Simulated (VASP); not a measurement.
**CdO2 under changes of volume**

One of the cells (14.760 Å³/atom); the others are scaled copies at fixed shape and fractional positions:

```xyz
3
Lattice="3.4993 0.0000 0.0000 -1.7496 3.0304 0.0000 0.0000 0.0000 4.1755" Properties=species:S:1:pos:R:3 pbc="T T T"
Cd    0.0000    0.0000    0.0000
O     0.0000    2.0203    1.0197
O     1.7496    1.0101    3.1558
```

The cell comes from a database or a generator and needn't be the stable form of this composition.

| Item | Value |
| --- | --- |
| Program | VASP 6.6.1 |
| Functional | PBE |
| Potentials or basis | VASP PAW PBE potentials, release 64 (Cd, O) |
| Cutoff | 520 eV |
| k mesh | 9 × 9 × 7 |
| Occupations | fermi-dirac, width 0.05 eV |
| Spin | no spin polarisation |

```csv
volume (Å³/atom),energy over the lowest point (meV/atom),pressure (GPa),largest force (eV/Å)
13.602,0.71,1.4,0.388
13.891,0.00,-0.7,0.256
14.181,2.85,-2.5,0.135
14.760,17.55,-5.5,0.083
15.049,28.68,-6.8,0.179
15.338,?,?,?
```

Problem. What does the run at 15.338 Å³/atom give?

Solution. Energy over the lowest point 41.93 meV/atom; pressure -7.9 GPa; largest force 0.268 eV/Å.

Worked out: A Birch-Murnaghan fit of order 3 (a polynomial in V^(-2/3)) to the other rows has its minimum at 13.80 Å³/atom with B0 = V·E''(V) = 97 GPa and B' = 5.1 at fixed shape and positions, which overstates the stiffness. It gives 41.93 meV/atom at 15.338 Å³/atom, against the run's 41.93, and -dE/dV = -7.9 GPa, against -7.9.

Energies are extrapolated to zero smearing.

Time and hardware: 5 timed runs behind this (PBE equation of state; inputs of 3 atoms) needed 30 to 32 s of wall time each (median 32 s), on one MPI rank of AMD EPYC 9R45 (Zen 5). Launch command: `mpirun -np 1 vasp_std > vasp.out`. The hosts were shared with other jobs.
